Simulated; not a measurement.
Write the native input for the program that does the following.

```yaml
Task: relaxation of cell and atoms
Functional: PBE
Potentials_or_basis: built-in PAW
Cutoff: "420 eV (not typed: the program's choice for these potentials)"
k_mesh: 8 × 8 × 8
Occupations: fermi-dirac, width 0.05 eV
Spin: no spin polarisation
```

The system is ThAs.

```
Th As
1.0
     0.00000    2.98600    2.98600
     2.98600    0.00000    2.98600
     2.98600    2.98600    0.00000
Th As
1 1
Direct
  0.00000 0.00000 0.00000
  0.50000 0.50000 0.50000
```

One way to write it, as run:

input.yaml

```yaml
crystal:
  lattice:
    - [0.0, 2.986, 2.986]
    - [2.986, 0.0, 2.986]
    - [2.986, 2.986, 0.0]
  atoms:
    - { symbol: Th, position: [0.0, 0.0, 0.0] }
    - { symbol: As, position: [0.5, 0.5, 0.5] }
hamiltonian:
  xc: pbe
  pseudopotentials: { kind: paw }
kpoints:
  mp_grid: { grid: [8, 8, 8] }
scf:
  occupations: { method: fermi_dirac, width: 0.05 }
output:
  forces: true
  stress: true
  eigenvalues: true
relax:
  f_tol: 0.01
  max_steps: 40
  cell: { stress_tol: 0.05 }
```

Potentials or basis: built-in PAW.

Run with:

```console
$ dft run input.yaml --threads 2 --pin off --max-ram 5632MiB --backend cpu --events-out ev --progress --plain --runs-dir out
```

It gave:

The relaxed volume is 27.15 Å³/atom and the relaxed cell is a = 4.251 Å, b = 4.251 Å, c = 4.251 Å, α = 60.00°, β = 60.00°, γ = 60.00°. The space group after relaxing (to 0.05 Å) is Fm-3m (No. 225). The energy gained by relaxing is 3.3 meV/atom. The ionic steps are 4. The pressure after relaxing is 0.0 GPa and the band gap on the k mesh is none (metal or under the smearing width).

Caveat: the plane-wave basis is chosen anew once the cell has moved, so the energies of steps on either side of that aren't comparable; spin-orbit coupling is left out, which moves the levels of the heavy elements.

Run time: 6.4 s on 2 threads of AMD EPYC 7R43 64-Core Processor (Zen 3), with other jobs on the host, peak memory 0.43 GiB.
